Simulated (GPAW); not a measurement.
Crystal: Au.

```
Au
1.0
     1.41131   -2.55593    0.00000
     1.41131    2.55593    0.00000
     0.00000    0.00000    4.89317
Au
2
Direct
  0.33467 0.66533 0.25000
  0.66533 0.33467 0.75000
```

This isn't the form of Au at room conditions, which is fcc.

- Program: GPAW 26.7.0
- Task: relaxation of cell and atoms
- Functional: PBEsol
- Dispersion: D3(BJ)+ATM
- Potentials or basis: PAW data sets generated in the run's folder for this functional
- Cutoff: 600 eV
- Basis: pw
- k mesh: 8 × 8 × 4
- Occupations: fermi-dirac, width 0.05 eV
- Spin: no spin polarisation

At the start: pressure -6.6 GPa; volume 17.65 Å³/atom.

Task: Where does the relaxation end?

Result: Over 13 steps the energy falls by 22.2 meV/atom and the volume is 16.93 Å³/atom (-4.1 %); space group Cmcm (No. 63, to 0.05 Å).

Step by step:
| step | energy change (eV) | largest force (eV/Å) | pressure (GPa) | volume (Å³) |
| --- | --- | --- | --- | --- |
| 1 | 0.0000 | 0.0012 | -6.59 | 35.30 |
| 2 | -0.0192 | 0.0024 | -4.18 | 34.76 |
| 3 | -0.0322 | 0.0167 | 0.64 | 33.81 |
| 4 | -0.0334 | 0.0176 | 0.38 | 33.86 |
| 5 | -0.0402 | 0.0670 | -1.02 | 34.07 |
| 6 | -0.0408 | 0.0619 | -0.35 | 33.95 |
| 7 | -0.0411 | 0.0643 | 0.06 | 33.87 |
| 8 | -0.0415 | 0.0661 | 0.41 | 33.81 |
| 9 | -0.0424 | 0.0597 | 0.90 | 33.72 |
| 10 | -0.0433 | 0.0367 | 1.05 | 33.68 |
| 11 | -0.0441 | 0.0099 | 0.62 | 33.76 |
| 12 | -0.0444 | 0.0020 | 0.05 | 33.85 |
| 13 | -0.0444 | 0.0019 | -0.03 | 33.87 |

Final structure:
```
Au
1.0
     1.38716   -2.59306    0.00000
     1.38716    2.59306    0.00000
     0.00000    0.00000    4.70765
Au
2
Direct
  0.34264 0.65736 0.25000
  0.65736 0.34264 0.75000
```

Caveat: with this Au data set, volumes or pressures lay over 1.5 % or 2 GPa off other programs in two to four cells of ten; the real-space grid changes only in steps as the cell moves; pairwise dispersion overbinds metals, which lowers pressure and volume.

Run time: the GPAW run behind this (2 atoms in its input) took 4.1 min on one thread of Intel Xeon 6975P-C (Granite Rapids). The host was shared with other jobs.
